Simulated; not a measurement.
# PdTe2 (Te2Pd-type): one cell under locks on the spin (series 3), part 3 of 3

Aim: hold or release the moments of PdTe2 (Te2Pd-type) in several ways at one fixed cell, and compare the energies. Cell and atoms stay fixed.

DFT LDA+U (U_eff = 7 eV on Pd d), plane waves, PAW.

## Step 5: Antiferromagnetic directions held

The COD entry's cell or inner coordinates are ideal or old and differ from later refinements, so a difference from it is no clean test against experiment.

input.yaml reads:

```yaml
crystal:
  lattice:
    - [4.02799991, 0.0, 0.0]
    - [-2.01399995, 3.48835025, 5.11800006]
    - [0.0, 0.0, 10.23600012]
  atoms:
    - { symbol: Te, position: [0.3333333333, 0.6666666667, 0.7916666667] }
    - { symbol: Te, position: [0.6666666667, 0.3333333333, 0.2083333334] }
    - { symbol: Pd, position: [0.0, 0.0, 0.0], spin: 4.0 }
    - { symbol: Te, position: [0.3333333333, 0.6666666667, 0.2916666666] }
    - { symbol: Te, position: [0.6666666667, 0.3333333333, 0.7083333334] }
    - { symbol: Pd, position: [0.0, 0.0, 0.5], spin: -4.0 }
basis:
  ecutwfc: 420
  ecutrho_ratio: 4
kpoints:
  mp_grid: { grid: [6, 6, 6] }
hamiltonian:
  xc: lda
  hubbard:
    sites:
      - { site: 2, l: d, u_eff: 7.0, starting_ns: [{ spin: up, occupation_matrix: s2up }, { spin: down, occupation_matrix: s2down }] }
      - { site: 5, l: d, u_eff: 7.0, starting_ns: [{ spin: up, occupation_matrix: s5up }, { spin: down, occupation_matrix: s5down }] }
    occupation_matrices:
      s2up:
        matrix:
          - [0.97, 0.0, 0.0, 0.0, 0.0]
          - [0.0, 0.97, 0.0, 0.0, 0.0]
          - [0.0, 0.0, 0.97, 0.0, 0.0]
          - [0.0, 0.0, 0.0, 0.97, 0.0]
          - [0.0, 0.0, 0.0, 0.0, 0.97]
      s2down:
        matrix:
          - [0.02377, 0.0, 0.03843, -0.04573, 0.0]
          - [0.0, 0.02, 0.0, 0.0, 0.0]
          - [0.03843, 0.0, 0.41162, -0.46604, 0.0]
          - [-0.04573, 0.0, -0.46604, 0.57461, 0.0]
          - [0.0, 0.0, 0.0, 0.0, 0.02]
      s5up:
        matrix:
          - [0.02377, 0.0, 0.03843, -0.04573, 0.0]
          - [0.0, 0.02, 0.0, 0.0, 0.0]
          - [0.03843, 0.0, 0.41162, -0.46604, 0.0]
          - [-0.04573, 0.0, -0.46604, 0.57461, 0.0]
          - [0.0, 0.0, 0.0, 0.0, 0.02]
      s5down:
        matrix:
          - [0.97, 0.0, 0.0, 0.0, 0.0]
          - [0.0, 0.97, 0.0, 0.0, 0.0]
          - [0.0, 0.0, 0.97, 0.0, 0.0]
          - [0.0, 0.0, 0.0, 0.97, 0.0]
          - [0.0, 0.0, 0.0, 0.0, 0.97]
    ns_hold: { iters: 8 }
scf:
  occupations: { method: gaussian, width: 0.05 }
  lower_state_search: "off"
  max_iter: 150
output:
  forces: true
  stress: true
  eigenvalues: true
  populations: true
  hubbard: { sites: [{ site: 2, l: d }, { site: 5, l: d }] }
magnetization:
  spin_polarized: true
  spin_locking: { lock_directions: true }
```

The typed matrices put 0.97 on the chosen orbitals and 0.02 on the others, and are held for 8 cycles. The lock stays on to the end, so the result is a constrained state.

Run with:

```sh
$ dft run input.yaml --threads 4 --pin off --max-ram 6144MiB --backend cpu --events-out ev --progress --plain --runs-dir out
```

The program printed, shortened:

```text
Warning: output.stress: scf.convergence.dr2_threshold = 1e-7 eV (the SCF's general default) is looser than the 6e-10 eV advised for a printed stress (1e-10 eV for each atom of the cell: 6). What an SCF threshold leaves in a stress goes as its square root, and in the free energy as the [...]
Warning: output.stress: the lock of the moments that magnetization.spin_locking holds to the close lets an SCF meet its threshold on dr2 anywhere within the lock's freeze window, and the stress can move with the moments there: no threshold on dr2 bounds that. The window is the square root [...]
Warning: RAYON_NUM_THREADS=4 ignored (pool sized by the plan → 4); use --threads N
Te: projections on atomic orbitals take those of the free atom [Kr] 4d10 5s2 5p4, of charge +0.00 (hamiltonian.pseudopotentials.projection_atoms); the dataset's partial waves leave at most 7.8e-6 of an orbital's norm unspanned inside its sphere
[...]
WARN: the starting moments were not kept: the SCF closed with an absolute magnetisation of 6.3e-6 μB, where they sum to 8 μB in size (2 sites). That is at most 0.1 of that sum. Measured as dr2_m measures the in/out step, that magnetisation stands 8.0e-12 eV from none, at or under the [...]
WARN: hamiltonian.hubbard: on 2 of 4 specified blocks the occupation matrix of this SCF's result fails the test of the specified filling. At site 2 ↓ (sites count from 0 in the list of atoms of the cell that this SCF solves) the least filled combination of the orbitals specified full has [...]
  Pd2 d_4D dn     Tr n = 4.7219  λ = 0.879 0.880 0.987 0.988 0.988  [xz 0.58 Eg(1.00)/Bg(1.00) | yz 0.59 Eg(1.00)/Ag(1.00) | 3× z2 0.33 Eg(0.67)/Ag(0.67)]
  specified occupation → Pd2 d_4D up: matrix, ‖Δ‖_F = 0.1318, Tr Δ = +0.1281, displaced = 0.1172, d_λ = 0.1318; orbital distance = 0.0000
  specified occupation → Pd2 d_4D dn: matrix, ‖Δ‖_F = 1.8302, Tr Δ = -3.6719, displaced = 1.8360, d_λ = 1.8302; orbital distance = 0.8165
  Pd5 d_4D: site group D3d (-3m); on the run's cell C2h (2/m)
  Pd5 d_4D up     Tr n = 4.7219  λ = 0.879 0.880 0.987 0.988 0.988  [xz 0.58 Eg(1.00)/Bg(1.00) | yz 0.59 Eg(1.00)/Ag(1.00) | 3× z2 0.33 Eg(0.67)/Ag(0.67)]
  Pd5 d_4D dn     Tr n = 4.7219  λ = 0.879 0.880 0.987 0.988 0.988  [xz 0.58 Eg(1.00)/Bg(1.00) | yz 0.59 Eg(1.00)/Ag(1.00) | 3× z2 0.33 Eg(0.67)/Ag(0.67)]
  specified occupation → Pd5 d_4D up: matrix, ‖Δ‖_F = 1.8302, Tr Δ = -3.6719, displaced = 1.8360, d_λ = 1.8302; orbital distance = 0.8165
  specified occupation → Pd5 d_4D dn: matrix, ‖Δ‖_F = 0.1318, Tr Δ = +0.1281, displaced = 0.1172, d_λ = 0.1318; orbital distance = 0.0000
  Tr n, λ and their labels are of the run-group-symmetrised matrices; stabiliser: 16 of 16 elements of G0×{1,Θ} (closed), max defect 2.0e-6 at τ = 2.1e-4
```

It took 59 s on 4 threads of Arm Neoverse V1, shared host; peak memory 1.3 GiB.

Result: no gap, pressure 1.1 GPa, no moment over 0.05 μB in any sphere, largest force component 0.73 eV/Å, 4 symmetry operations imposed. The program reports that the typed filling wasn't kept.

The shells' filling, with natural orbitals sorted by occupation:

```tsv
shell	channel	electrons	over 0.8	0.2 to 0.8	under 0.2
Pd 4d (atom 3)	up	4.72	5	0	0
Pd 4d (atom 3)	down	4.72	5	0	0
```

## Step 6: Results

What follows sums up all 3 parts.

Energies count from the lowest free state and have the smearing extrapolated to zero; for held moments they are taken at the target, with the constraint's term.

| start | energy (meV/atom) | gap (eV) | pressure (GPa) | largest moment (μB) | SCF cycles | time |
| --- | --- | --- | --- | --- | --- | --- |
| antiferromagnetic start, free (earlier series) | 0.0 | metal | 1.1 | 0.00 | 20 | 42 s |
| antiferromagnetic site moments held at first, then free | 0.0 | metal | 1.1 | 0.00 | 27 | 59 s |
| total moment held at first, then free, 4.00 μB per cell | 0.0 | metal | 1.1 | 0.00 | 18 | 36 s |
| antiferromagnetic directions held [held] | 0.0 | metal | 1.1 | 0.00 | 23 | 59 s |
| total moment locked, 8.00 μB per cell [held] | 1390.7 | metal | 15.4 | 0.83 | 21 | 51 s |

The 3 free runs end within about 1 meV/atom of each other. So large a U on a 4d or 5d shell is far over usual values; moments found here can be its artefacts. The lock of «antiferromagnetic directions held» costs nothing: that run ends at the energy of the lowest free state, with its moments gone, so the lock held nothing. The lowest state found need not be the ground state, and the geometry wasn't relaxed for any of them.
